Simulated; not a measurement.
# 25Mg nuclear quadrupole resonance in Mg2SnO4

Cell: a computed structure from the Materials Project (it need not be an observed phase), atoms as given.

```cif
data_Mg2SnO4
_symmetry_space_group_name_H-M 'Pbam'
_symmetry_Int_Tables_number 55
_cell_length_a 5.2396
_cell_length_b 9.6189
_cell_length_c 3.0970
_cell_angle_alpha 90.000
_cell_angle_beta 90.000
_cell_angle_gamma 90.000
loop_
_atom_site_label
_atom_site_type_symbol
_atom_site_symmetry_multiplicity
_atom_site_Wyckoff_symbol
_atom_site_fract_x
_atom_site_fract_y
_atom_site_fract_z
Mg Mg 4 h 0.0523 0.3155 0.5000
Sn Sn 2 a 0.0000 0.0000 0.0000
O7 O 4 g 0.1681 0.8036 0.0000
O8 O 4 h 0.2509 0.0508 0.5000
```

One atom of each set is listed.

Method: Kohn–Sham DFT, PBE, plane waves and PAW, scalar-relativistic, 420 eV cutoff, Γ-centred 5×3×8 k-points, Fermi–Dirac smearing 0.02 eV.

25Mg: I = 5/2, Q = 199.4 mb (year-2017 value). Static lattice, zero field.

(1) At which frequencies do the 25Mg NQR lines lie?

Answers

(1) For I = 5/2 and η = 0 the lines are 3|C_Q|/20 and twice that; η pulls their ratio below 2. At large η the states mix, and weaker lines appear at sums of the main ones; lines under 5 % of the strongest are left out.

```csv
site,atoms,V_zz (10²¹ V/m²),C_Q (MHz),η,line frequencies (MHz)
Mg,4,1.57,7.58,0.82,"1.77, 2.07, 3.84"
```

Run time: the run behind this (14 atoms in its input) took 26 s on one thread of Intel Xeon Platinum 8488C (Sapphire Rapids). The command was `dft run input.yaml --threads 1 --pin off --max-ram 2560MiB --backend cpu --events-out ev --progress --plain --runs-dir out`. The host was shared with other jobs. The program was a development build.
